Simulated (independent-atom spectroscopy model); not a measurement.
Simulated ion backscattering from a thin film (Rutherford cross sections with L'Ecuyer screening, mean atomic weights, no energy loss or resonances); ideal resolution, and atoms about as light as the ion give no peak. Conditions: 2 MeV ⁷Li ions, scattering angle 150°.

Question: Which composition gives this spectrum?

```csv
energy (keV),relative intensity
1033,2.0
1759,100.0
```

In this model the signal per atom, relative to the largest, is 0.0592 for the peak at 1033, 1.00 for the peak at 1759.

A. Ca₃Tl₅
B. Ca₃Tl
C. CaTl₃
D. Ca₂Tl

Answer: C. Assignments: 1033 Ca, 1759 Tl. Intensity over signal per atom gives Ca 2.0/0.0592 ≈ 33, Tl 100.0/1.00 ≈ 100, in the ratio 1 : 3.
